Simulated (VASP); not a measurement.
# AlP (F-43m) in VASP: further runs, part 2 of 2

VASP 6.6.1. The steps go on from the part before.

**4. Relaxation of cell and atoms, r2SCAN**

This run uses another cell than the first one, of 20.25 Å³/atom, 0.985 times its volume.

POSCAR reads:

```
AlP
1.0
    0.0000000000      2.7255000000      2.7255000000
    2.7255000000      0.0000000000      2.7255000000
    2.7255000000      2.7255000000      0.0000000000
Al P
1 1
Direct
    0.0000000000      0.0000000000      0.0000000000
    0.2500000000      0.2500000000      0.2500000000
```

INCAR.step1 reads:

```
ALGO     = Normal         # electronic algorithm
EDIFF    = 1E-4           # SCF threshold, eV
ENCUT    = 600            # plane-wave cutoff, eV
GGA      = PE             # functional
ISMEAR   = 0              # smearing method
LASPH    = T              # aspherical terms in the spheres
LCHARG   = F              # write CHGCAR
LREAL    = F              # projectors in reciprocal space
LWAVE    = T              # write WAVECAR
NELM     = 80             # most SCF steps
PREC     = Accurate       # precision mode
SIGMA    = 0.02           # smearing width, eV
```

INCAR.step2 reads:

```
ALGO     = Normal         # electronic algorithm
EDIFF    = 1E-7           # SCF threshold, eV
EDIFFG   = -0.005         # ionic threshold
ENCUT    = 600            # plane-wave cutoff, eV
IBRION   = 2              # ionic algorithm
ISIF     = 3              # what is computed and relaxed
ISMEAR   = 0              # smearing method
ISTART   = 1            
LASPH    = T              # aspherical terms in the spheres
LCHARG   = F              # write CHGCAR
LMIXTAU  = T            
LREAL    = F              # projectors in reciprocal space
LWAVE    = F              # write WAVECAR
METAGGA  = R2SCAN         # meta-GGA
NELM     = 80             # most SCF steps
NSW      = 100            # ionic steps
PREC     = Accurate       # precision mode
SIGMA    = 0.02           # smearing width, eV
```

KPOINTS reads:

```
k-points
0
Gamma
  8 8 8
```

Command:

```
$ cat potpaw_PBE.64/Al/POTCAR potpaw_PBE.64/P/POTCAR > POTCAR
$ cp INCAR.step1 INCAR
$ mpirun -np 1 vasp_std > vasp.out
$ cp INCAR.step2 INCAR
$ mpirun -np 1 vasp_std > vasp.out
```

It took 70 s on 1 thread of AMD EPYC 9R45 (Zen 5), shared host; peak memory 0.16 GiB.

It converged, with:

```
Free energy                            : -17.2098 eV
Relaxed volume                         : 20.48 Å³/atom
Relaxed cell                           : a = 3.869 Å, b = 3.869 Å, c = 3.869 Å, α = 60.00°, β = 60.00°, γ = 60.00°
Space group after relaxing (to 0.05 Å) : F-43m (No. 216)
Energy gained by relaxing              : 0.8 meV/atom
Ionic steps                            : 3
Pressure after relaxing                : 0.0 GPa
Band gap on the k mesh                 : 1.92 eV, indirect (least direct gap 3.94 eV)
```

The path:
```tsv
step	energy change (eV)	largest force (eV/Å)	pressure (GPa)	volume (Å³)
1	0.0000	0.0000	1.11	40.49
2	-0.0008	0.0000	-0.75	41.32
3	-0.0016	0.0000	0.02	40.97
```

Final structure:
```
Al P
1.0
     0.00000    2.73608    2.73608
     2.73608    0.00000    2.73608
     2.73608    2.73608    0.00000
Al P
1 1
Direct
  0.00000 0.00000 0.00000
  0.25000 0.25000 0.25000
```

Levels at points of the mesh, in eV from the valence-band top:
| k point | band 1 | band 2 | band 3 | band 4 | band 5 | band 6 | band 7 | band 8 |
| --- | --- | --- | --- | --- | --- | --- | --- | --- |
| (0.00, 0.00, 0.00) | -11.95 | 0.00 | 0.00 | 0.00 | 3.94 | 4.97 | 4.97 | 4.97 |
| (0.50, 0.00, 0.00) | -10.22 | -5.64 | -0.79 | -0.79 | 3.30 | 5.22 | 5.22 | 8.93 |
| (0.50, 0.50, 0.00) | -9.54 | -5.41 | -2.17 | -2.17 | 1.92 | 2.85 | 11.93 | 11.93 |

Caveat: the PAW data sets were made with another functional, which shifts forces and pressure a little. r2SCAN opens gaps a little over a GGA but as a rule still falls short of measured ones.

**5. Single point, r2SCAN**

This run uses another cell than the first one, of 21.79 Å³/atom, 1.060 times its volume.

POSCAR reads:

```
AlP
1.0
    0.0000000000      2.7929852522      2.7929852522
    2.7929852522      0.0000000000      2.7929852522
    2.7929852522      2.7929852522      0.0000000000
Al P
1 1
Direct
    0.0000000000      0.0000000000      0.0000000000
    0.2500000000      0.2500000000      0.2500000000
```

INCAR.step1 reads:

```
SYSTEM = AlP
PREC = Accurate
ENCUT = 520
ISMEAR = 0
SIGMA = 0.02
LREAL = .FALSE.
LASPH = .TRUE.
NELM = 60
NBANDS = 11
GGA = PE
ALGO = Normal
EDIFF = 1E-4
LWAVE = .TRUE.
LCHARG = .FALSE.
```

INCAR.step2 reads:

```
SYSTEM = AlP
PREC = Accurate
ENCUT = 520
EDIFF = 1E-7
ISMEAR = 0
SIGMA = 0.02
LREAL = .FALSE.
LASPH = .TRUE.
NELM = 60
ALGO = Normal
ISIF = 2
LWAVE = .FALSE.
LCHARG = .FALSE.
METAGGA = R2SCAN
LMIXTAU = .TRUE.
NBANDS = 11
ISTART = 1
```

KPOINTS reads:

```
regular mesh
0
G
  8 8 8
  0 0 0
```

Command:

```
$ cat potpaw_PBE.64/Al/POTCAR potpaw_PBE.64/P/POTCAR > POTCAR
$ cp INCAR.step1 INCAR
$ mpirun -np 1 vasp_std > vasp.out
$ cp INCAR.step2 INCAR
$ mpirun -np 1 vasp_std > vasp.out
```

Run time: 33 s. Hardware: 1 thread of AMD EPYC 9R45 (Zen 5), shared host; peak memory 0.14 GiB.

It converged, with:

```
Free energy            : -17.1672 eV
Pressure               : -4.9 GPa
Band gap on the k mesh : 2.03 eV, indirect (least direct gap 3.38 eV)
```

Levels at points of the mesh, in eV from the valence-band top:
```tsv
k point	band 1	band 2	band 3	band 4	band 5	band 6	band 7	band 8
(0.00, 0.00, 0.00)	-11.60	0.00	0.00	0.00	3.38	4.87	4.87	4.87
(0.50, 0.00, 0.00)	-10.02	-5.37	-0.75	-0.75	3.05	5.19	5.19	8.72
(0.50, 0.50, 0.00)	-9.40	-5.20	-2.04	-2.04	2.03	2.85	11.37	11.37
```

Caveat: the PAW data sets were made with another functional, which shifts forces and pressure a little.

**6. The runs side by side**

```tsv
task	cell	cutoff (eV)	gap on the mesh (eV)	pressure (GPa)
single point	F-43m, 20.55 Å³/atom	520	1.93	-0.3
relaxation of cell and atoms	relaxed	600	1.92	0.0
single point	F-43m, 21.79 Å³/atom	520	2.03	-4.9
```

Alike in all rows: level r2SCAN; potentials or basis VASP PAW PBE potentials, release 64 (Al, P); no spin polarisation; k mesh 8 × 8 × 8; smearing gaussian 0.02 eV.

Caveats: the PAW data sets were made with another functional, which shifts forces and pressure a little.

Absolute energies hang on the potentials; compare differences alone.

**7. Against experiment**

Step 2. A measured gap of AlP is 2.505 eV (indirect; 4.2 K; a printed reference work, data compilation); the calculated 1.93 eV misses it by -0.58 eV. The value is that of r2SCAN on a finite k mesh, which can miss the band edges, without temperature or zero-point motion.

Step 3. A measured gap of AlP is 2.505 eV (indirect; 4.2 K; a printed reference work, data compilation); the calculated 1.93 eV misses it by -0.58 eV. The value is that of r2SCAN on a finite k mesh, which can miss the band edges, without temperature or zero-point motion.

Step 5. Against the measured gap of AlP, 2.505 eV (indirect; 4.2 K; a printed reference work, data compilation), the calculated 2.03 eV is off by -0.48 eV. The value is that of r2SCAN on a finite k mesh, which can miss the band edges, without temperature or zero-point motion.
